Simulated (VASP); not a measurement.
Zn2SeS:

```
Zn Se S
1.0
     3.95141    0.00000    0.00000
     0.00000    3.95141    0.00000
     0.00000    0.00000    5.58384
Zn Se S
2 1 1
Cartesian
  1.9757 0.0000 4.2608
  0.0000 1.9757 1.3230
  0.0000 0.0000 2.7919
  1.9757 1.9757 0.0000
```

The cell comes from a database or a generator and needn't be the stable form of this composition.

```yaml
Program: VASP 6.6.1
Task: relaxation of cell and atoms
Functional: PBEsol
Potentials_or_basis: VASP PAW PBE potentials, release 64 (Zn, Se, S)
Cutoff: 600 eV
k_mesh: 6 × 6 × 4
Occupations: fermi-dirac, width 0.02 eV
Spin: no spin polarisation
```

At the start: pressure -3.0 GPa; volume 21.80 Å³/atom.

Task: Where does the relaxation end?

Result: Over 7 steps the energy falls by 9.7 meV/atom and the volume is 20.79 Å³/atom (-4.6 %); space group P-4m2 (No. 115, to 0.05 Å).

Step by step:
| step | energy change (eV) | largest force (eV/Å) | pressure (GPa) | volume (Å³) |
| --- | --- | --- | --- | --- |
| 1 | 0.0000 | 0.0079 | -3.01 | 87.18 |
| 2 | -0.0357 | 0.0307 | 0.92 | 82.12 |
| 3 | -0.0389 | 0.0223 | 0.01 | 83.19 |
| 4 | -0.0389 | 0.0216 | -0.03 | 83.27 |
| 5 | -0.0390 | 0.0120 | -0.05 | 83.26 |
| 6 | -0.0390 | 0.0014 | -0.05 | 83.26 |
| 7 | -0.0390 | 0.0040 | 0.01 | 83.17 |

Final structure:
```xyz
4
Lattice="3.8902 0.0000 0.0000 0.0000 3.8902 0.0000 0.0000 0.0000 5.4953" Properties=species:S:1:pos:R:3 pbc="T T T"
Zn    1.9451    0.0000    4.1956
Zn    0.0000    1.9451    1.2997
Se    0.0000    0.0000    2.7476
S     1.9451    1.9451    0.0000
```

Caveat: the PAW data sets were made with another functional, which shifts forces and pressure a little.

Timing: the PBEsol cell relaxation behind this (4 atoms in its input) took 4.7 min of wall time on one MPI rank of Intel Xeon Platinum 8375C (Ice Lake). Command: `mpirun -np 1 vasp_std > vasp.out`. The host was shared with other jobs, which can slow a run.
